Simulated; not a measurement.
# InP (Fm-3m) in the unnamed code: further runs, part 2 of 3

unnamed code.

### Step 3. Relaxation of cell and atoms, HSE06

input reads:

```
crystal:
  lattice:
    - [0.0, 2.768834, 2.768834]
    - [2.768834, 0.0, 2.768834]
    - [2.768834, 2.768834, 0.0]
  atoms:
    - { symbol: In, position: [0.0, 0.0, 0.0] }
    - { symbol: P, position: [0.5, 0.5, 0.5] }
hamiltonian:
  xc: hse06
  pseudopotentials: { kind: paw }
kpoints:
  mp_grid: { grid: [4, 4, 4] }
scf:
  occupations: { method: fermi_dirac, width: 0.05 }
output:
  forces: true
  stress: true
  eigenvalues: true
relax:
  f_tol: 0.01
  max_steps: 40
  cell: { stress_tol: 0.05 }
```

Potentials or basis: unnamed-code PAW.

The program printed:

```text
GPUs: using 1 of 1 available (devices: 1).
Engine: dft, x86_64-unknown-linux-gnu
Pseudopotentials: kind: paw
Pseudopotential: In, paw, valence charge 13, recommended cutoff 420 eV (normal), In.paw
Pseudopotential: P, paw, valence charge 5, recommended cutoff 420 eV (normal), P.paw
Functional definition: HSE06
  parameter a = 0.25
  parameter omega = 0.11/bohr
  exchange = pbe_x - a*pbe_x_sr(omega) + a*exact_x_sr(omega)
  correlation = pbe_c
device memory: the entry about to start is reckoned to put 0.6 GiB on a device that reports 58.9 GiB free (of which the cap on the GPU budget leaves the run 18.0 GiB)
GPU FFT provider: cuFFT
GPU libraries: cuBLAS 13.8.2, cuFFT 12.4.0, cuSOLVER 12.3.4
Crystal: 2 atoms, lattice volume = 42.454 Å³
Basis set: ecut = 420 eV, 869 PW (Γ), exchange–correlation on 54×54×54 points (8 copies of the dense FFT grid, shifted against one another)
Bands: 13, of which v1, the nominal top of the filled ones, is band 9 counted from 1 (8 counted from 0)
Symmetry: 48 space group operations
Space group: Fm-3m (ITA 225), of the structure as read, at distance tolerance 3.5e-5 Å
k-points: 8 of 64
Non-local potential: In, projectors of the file, l = 0: 2, l = 1: 2, l = 2: 2, l = 3: 2
Non-local potential: P, projectors of the file, l = 0: 2, l = 1: 2, l = 2: 2
PAW form: soft (Blöchl's): semilocal exchange-correlation on the pseudo side does not see the compensation charge
PAW frozen core: In, regenerated for the run's functional, and the local potential with it (the file was generated under x = pbe(κ = 0.804, μ = 0.2195149727645171), c = pbe(β = 0.06672455060314922))
PAW frozen core: P, regenerated for the run's functional, and the local potential with it (the file was generated under x = pbe(κ = 0.804, μ = 0.2195149727645171), c = pbe(β = 0.06672455060314922))
PAW one-centre angular grid: In, 590 points (default); XC on 64 Gauss nodes
PAW one-centre angular grid: P, 110 points (default); XC on 64 Gauss nodes
Initial density: superposition of atomic densities (neutral atoms: chi_scale 0, normalization atom), corrected by the library's trained network
Initial wavefunctions: pseudopotential atomic-orbital guess
GPU buffer pool allocated for 19683 grid points (all kernels)
GPU transforms: local potential and band sums: pruned to the plane-wave sphere, on 25×27×27
Functional: x = pbe(κ = 0.804, μ = 0.2195149727645171), c = pbe(β = 0.06672455060314922), warm-up for x = pbe(κ = 0.804, μ = 0.2195149727645171) + 0.25 (exact − pbe) at short range (hse, ω = 0.20786987370883472 Å⁻¹), c = pbe(β = 0.06672455060314922); HSE06 as pw.x's `hse` composes it (authors' and Libxc's form: `xc: wpbeh`)
SCF iter   1: F=—  HF=-6353.266387 eV  |F-HF|=—  |Δ(HF+E_count)|=         —  Δρ=4.91e-3  dr2=1.60e-2  ethr=1.77e-3  ⟨swp⟩=7.4  Hψ=466  notcnv=0
preconditioner: auto → none  [insulator: Δε(μ)=0.363 eV  Ē_g=14.762 eV  σ=0.050 eV  W_gap=0.63  n_scr=14 (ndim 8)  ℏωp=24.2 eV  f_vac=0.000  D(μ)=1.22/eV (n_scr^D=14)]
iter 2 solved again at ethr=5.29e-6 eV; its pass at ethr=8.91e-5 eV (dr2=9.51e-4 eV) is discarded
SCF iter   2: F=—  HF=-6353.262191 eV  |F-HF|=—  |Δ(HF+E_count)|=   4.20e-3  Δρ=1.84e-3  dr2=9.03e-4  ethr=5.29e-6  ⟨swp⟩=2.9  Hψ=494  notcnv=0  defer=1
SCF iter   3: F=—  HF=-6353.262005 eV  |F-HF|=—  |Δ(HF+E_count)|=   1.85e-4  Δρ=6.72e-4  dr2=1.19e-4  ethr=5.02e-6  ⟨swp⟩=2.8  Hψ=191  notcnv=0  defer=1
SCF iter   4: F=—  HF=-6353.262031 eV  |F-HF|=—  |Δ(HF+E_count)|=   2.58e-5  Δρ=3.78e-4  dr2=3.93e-5  ethr=6.61e-7  ⟨swp⟩=3.9  Hψ=212  notcnv=0
SCF iter   5: F=—  HF=-6353.262030 eV  |F-HF|=—  |Δ(HF+E_count)|=   1.25e-6  Δρ=5.44e-5  dr2=1.88e-6  ethr=2.18e-7  ⟨swp⟩=3.1  Hψ=217  notcnv=0
SCF iter   6: F=—  HF=-6353.262030 eV  |F-HF|=—  |Δ(HF+E_count)|=   2.44e-7  Δρ=2.42e-5  dr2=2.45e-7  ethr=1.04e-8  ⟨swp⟩=4.0  Hψ=253  notcnv=0
SCF iter   7: F=—  HF=-6353.262030 eV  |F-HF|=—  |Δ(HF+E_count)|=   3.05e-8  Δρ=1.21e-5  dr2=6.71e-8  ethr=1.36e-9  ⟨swp⟩=3.0  Hψ=197  notcnv=0
SCF iter   8: F=—  HF=-6353.262030 eV  |F-HF|=—  |Δ(HF+E_count)|=   2.09e-8  Δρ=2.60e-6  dr2=2.13e-9  ethr=3.73e-10  ⟨swp⟩=3.2  Hψ=234  notcnv=0
[... 201 lines left out ...]
SCF iter   4: F=-6357.666639 eV  HF=-6357.666639 eV  |F-HF|=1.30e-9  |Δ(HF+E_count)|=   1.13e-8  Δρ=2.30e-6  dr2=1.46e-9  ethr=7.75e-12  ⟨swp⟩=2.8  Hψ=568  notcnv=0  defer=1
SCF 14 stopped early in 4 iterations: F = -6357.666639 eV  dr2 = 1.46e-9
hybrid outer 1: dexx = +2.683e-6 eV, tail = 1.25e-8 eV
GPU FFT provider: cuFFT
GPU libraries: cuBLAS 13.8.2, cuFFT 12.4.0, cuSOLVER 12.3.4
GPU buffer pool allocated for 19683 grid points (all kernels)
GPU transforms: local potential and band sums: pruned to the plane-wave sphere, on 25×25×25
Exchange kernel: α = 0.2500, screened, ω = 0.2079 Å⁻¹, Wigner–Seitz truncation, v(0) = 1022.1256 eV·Å³, q-mesh 4×4×4, nearest image of the exchange supercell L = 15.51 Å, pair-density grid 15×15×15, without the augmentation charges, whose exchange is taken in its separable form by FFT convolution over the k-point mesh (sized by the pseudopotential files, 24×24×24 at the most), smooth part of the exact exchange by density-matrix convolution in up to 908.5 MiB of GPU memory as planned if the GPU has room (build and FFT work areas not counted)
Frozen-core exchange: fock
SCF iter   1: F=—  HF=-6357.666639 eV  |F-HF|=—  |Δ(HF+E_count)|=         —  Δρ=6.60e-7  dr2=6.21e-11  ethr=3.47e-10  ⟨swp⟩=11.0  Hψ=445  notcnv=0
SCF iter   2: F=-6357.666639 eV  HF=-6357.666639 eV  |F-HF|=1.82e-11  |Δ(HF+E_count)|=  1.67e-10  Δρ=3.86e-7  dr2=1.93e-11  ethr=1.00e-12  ⟨swp⟩=3.5  Hψ=217  notcnv=0
SCF 15 converged in 2 iterations: F = -6357.666639 eV  dr2 = 1.93e-11
  Residual-converged pass: ⟨swp⟩=4.2  Hψ=327  notcnv=0  max |occ|·‖R‖ = 9.6e-9 eV (tolerance 1.0e-8 eV)  dr2=1.95e-11  dr2_onsite=1.03e-12  max |Δocc| = 1.7e-14
hybrid outer 2: dexx = +9.344e-11 eV, tail = 4.83e-11 eV, Δε = 1.23e-4 eV (about 9.58e-6 eV left of the loop's levels)
relax step   5: F+E_penalty+E_count = -6357.66663901 eV  Δ(F+E_penalty+E_count) = +3.474e-4 eV  max|allowed force component| = 4.930e-30 eV/Å  Δτ_max = 0.0000 Å  P = -0.005 GPa  Ω = 41.223 Å³  stress off target by 4.93e-3 GPa  SCF on the basis re-selected at this cell (its energy is not comparable with the rows above)  (6 SCF iters)
basis re-selected at this cell: Δ(F+E_penalty+E_count) = +3.474e-4 eV, ΔP = +0.001 GPa vs the last step (what re-selecting the basis moved, of the pressure what is left beyond the Pulay correction that the steps carried, after the strain that the cell walked since its last selection, with what the two solves' SCF thresholds leave and, on support functions, any second-order correction that the steps lacked; it is no measure of the basis error at this ecutwfc). This SCF's stress stands 4.93e-3 GPa from its target on what of the cell is left free (relax.cell.stress_tol is 5.00e-2 GPa) and its largest allowed force component is 4.93e-30 eV/Å (relax.f_tol is 1.00e-2 eV/Å): within both
hybrid SCF converged: 2 outer / 6 inner (+0 warm-up), last move |dexx| = 9.34e-11 eV, tail = 4.83e-11 eV
Stability not checked: this state was not tested for a lower state beside it, because the functional holds exact exchange (a hybrid, or Hartree-Fock), whose exchange loop this test does not read (fock_operator; see scf.lower_state_search)
Free energy (F): -6357.666639 eV
Frozen-core exchange: fock
Harris-Foulkes:  -6357.666639 eV  (|F-HF|=1.82e-11)
Internal energy: -6357.658085 eV  (E = F + TS)
E sigma→0 (E₀):  -6357.662362 eV
Entropy (-TS):   -0.008554 eV (-4.277 meV/atom)
Fermi energy:    9.586585 eV
--- Per-component energies (eV) ---
  E_band       = -36.132005
  E_kinetic    = 313.481644
  E_local      = -1175.966632  (includes V_loc(G=0)·N_el)
  E_nonlocal   = 402.023556
  E_hartree    = 463.938840
  E_xc         = -220.591647
  E_vxc        = -128.206830  (∫ρ·V_xc dr)
  E_exx        = -40.311592  (= α·E_x^exact, valence–valence)
  E_paw        = -4746.823759  (= ΣΔE_a)
  E_vpaw       = -294.718290  (= ΣTr[D̂ρ^β])
  E_aug_tail   = 0.000030  (compensation charges beyond the density's cutoff)
  E_ewald      = -1353.844102
  E_core_change = 0.435577  (= ΣΔE_core)
  E_smearing   = -0.008554  (= −TS)
  E_closure    = 0.000000  (closes the sum)
  Σ components = -6357.666639   (vs F -6357.666639, Δ=-9.09e-13)
--- Forces (eV/Å), atoms counted from 1 ---
  atom   1  In     0.00000000    -0.00000000    -0.00000000
  atom   2  P      0.00000000    -0.00000000    -0.00000000
  max |Σ_I F_I| component: 1.01e-29 eV/Å
--- Stress (GPa, compression-positive) ---
       -0.004929      -0.000000      -0.000000
        0.000000      -0.004929      -0.000000
       -0.000000      -0.000000      -0.004929
  P = ⅓ Tr σ = -0.0049 GPa (-0.049 kbar)
--- Band table (eV; the first three rows and the last of 8) ---
  k-point 0: bands = ["-6.9945", "-6.9945", "-6.9609", "-6.9609", "-6.9609", "-4.2241", "9.0369", "9.0369", "9.0369", "10.8634", "17.2150", "17.2150", "17.2150"]
  k-point 1: bands = ["-7.0281", "-7.0281", "-6.9650", "-6.9200", "-6.9200", "-3.3523", "4.9280", "9.2196", "9.2196", "12.9562", "15.1634", "15.1634", "15.8900"]
  k-point 2: bands = ["-7.0650", "-7.0650", "-6.9735", "-6.8749", "-6.8749", "-1.7882", "1.8243", "9.5604", "9.5604", "12.4982", "13.3528", "13.3528", "15.8309"]
  k-point 7: bands = ["-7.2335", "-7.0035", "-6.9352", "-6.9352", "-6.8410", "-0.4524", "4.1657", "4.8932", "4.8932", "12.4828", "14.7817", "16.9474", "16.9474"]
--- Relaxed structure (4 steps of the walk, 4 accepted, 1 SCFs on fresh bases) ---
  F+E_penalty+E_count = -6357.66663901 eV   max|allowed force component| = 4.930e-30 eV/Å   (the final SCF, on the basis selected at the relaxed cell)
  cell:  # Å, volume = 41.2228 Å³
    - [3.0413001821345556e-34, 2.7418011191376985, 2.7418011191376985]
    - [2.7418011191376985, 7.05388271971118e-34, 2.7418011191376985]
    - [2.7418011191376985, 2.7418011191376985, 6.178115651557251e-34]
  atoms:
    - { symbol: In, position: [9.736229683108254e-37, -4.302054976138365e-37, -1.1094773359849079e-36] }
    - { symbol: P, position: [0.5, 0.5, 0.5] }
```

Run time: 41 s. Hardware: 1 × NVIDIA H100 80GB HBM3 with 2 threads of AMD EPYC 7R13 (Zen 3), shared host; peak memory 1.5 GiB.

Results:

- Free energy: -6357.6666 eV
- Relaxed volume: 20.61 Å³/atom
- Relaxed cell: a = 3.877 Å, b = 3.877 Å, c = 3.877 Å, α = 60.00°, β = 60.00°, γ = 60.00°
- Space group after relaxing (to 0.05 Å): Fm-3m (No. 225)
- Energy gained by relaxing: 4.8 meV/atom
- Ionic steps: 5
- Pressure after relaxing: 0.0 GPa
- Band gap on the k mesh: none (metal or under the smearing width)

Step by step:
| step | energy change (eV) | largest force (eV/Å) | volume (Å³) |
| --- | --- | --- | --- |
| 1 | 0.0000 | 0.0000 | 42.45 |
| 2 | -0.0024 | 0.0000 | 40.16 |
| 3 | -0.0100 | 0.0000 | 41.28 |
| 4 | -0.0100 | 0.0000 | 41.22 |
| 5 | -0.0096 | 0.0000 | 41.22 |

Final structure:
```
In P
1.0
     0.00000    2.74180    2.74180
     2.74180    0.00000    2.74180
     2.74180    2.74180    0.00000
In P
1 1
Cartesian
  0.0000 0.0000 0.0000
  2.7418 2.7418 2.7418
```

Caveat: the k mesh is coarse (spacing up to 0.49 Å⁻¹), so the values aren't converged, least of all with exact exchange; the plane-wave basis is chosen anew once the cell has moved, so the energies of steps on either side of that aren't comparable; the PAW data sets come from PBE, with cores solved anew for the run's functional, which leaves a small shift of forces and pressure.

(Part 2 of 3 ends here.)
